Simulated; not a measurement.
N:

```
N
1.0
     5.56052    0.00000    0.00000
     0.00000    5.56052    0.00000
     0.00000    0.00000    5.56052
N
8
Cartesian
  0.3192 2.4611 3.0994
  2.4611 3.0994 0.3192
  3.0994 0.3192 2.4611
  5.2414 5.2414 5.2414
  5.2414 3.0994 2.4611
  3.0994 2.4611 5.2414
  2.4611 5.2414 3.0994
  0.3192 0.3192 0.3192
```

* Program: an electronic-structure code
* Task: relaxation of cell and atoms
* Functional: LDA
* Potentials or basis: built-in PAW
* Cutoff: 420 eV (not typed: the program's choice for these potentials)
* k mesh: 5 × 5 × 5
* Occupations: fermi-dirac, width 0.05 eV
* Spin: no spin polarisation

At the start: volume 21.49 Å³/atom.

Question: How do energy, volume and symmetry change on relaxing?

Answer: It ends after 12 steps and the volume is 17.84 Å³/atom (-17.0 %); space group Pa-3 (No. 205, to 0.05 Å).

Step by step:
| step | energy change (eV) | largest force (eV/Å) | volume (Å³) |
| --- | --- | --- | --- |
| 1 | 0.0000 | 1.7034 | 171.93 |
| 2 | -0.0949 | 0.1632 | 162.76 |
| 3 | -0.1162 | 0.1060 | 158.13 |
| 4 | -0.1229 | 0.1975 | 156.32 |
| 5 | -0.1248 | 0.0002 | 155.96 |
| 6 | -0.0882 | 0.0035 | 155.96 |
| 7 | -0.1290 | 0.0021 | 147.23 |
| 8 | -0.1034 | 0.0013 | 147.23 |
| 9 | -0.1167 | 0.0001 | 144.16 |
| 10 | -0.1049 | 0.0017 | 144.16 |
| 11 | -0.1110 | 0.0052 | 142.70 |
| 12 | -0.1057 | 0.0046 | 142.70 |

Final structure:
```yaml
crystal:
  lattice:
    - [5.22569, 0.00000, 0.00000]
    - [0.00000, 5.22569, 0.00000]
    - [0.00000, 0.00000, 5.22569]
  atoms:
    - { symbol: N, position: [0.06039, 0.43961, 0.56039] }
    - { symbol: N, position: [0.43961, 0.56039, 0.06039] }
    - { symbol: N, position: [0.56039, 0.06039, 0.43961] }
    - { symbol: N, position: [0.93961, 0.93961, 0.93961] }
    - { symbol: N, position: [0.93961, 0.56039, 0.43961] }
    - { symbol: N, position: [0.56039, 0.43961, 0.93961] }
    - { symbol: N, position: [0.43961, 0.93961, 0.56039] }
    - { symbol: N, position: [0.06039, 0.06039, 0.06039] }
```

Caveat: the volume moved by over 15 %; the plane-wave basis is chosen anew once the cell has moved, so the energies of steps on either side of that aren't comparable; the pressure holds a Pulay correction of +0.7 GPa for the finite cutoff; the PAW data sets come from PBE, with cores solved anew for the run's functional, which leaves a small shift of forces and pressure.

The LDA cell relaxation behind this (8 atoms in its input) took 9.7 s of wall time on 4 threads of Arm Neoverse V1, with a peak memory of 0.43 GiB. The command was `dft run input.yaml --threads 4 --pin off --max-ram 11264MiB --backend cpu --events-out ev --progress --plain --runs-dir out`. The host was shared, and the program was a development build.
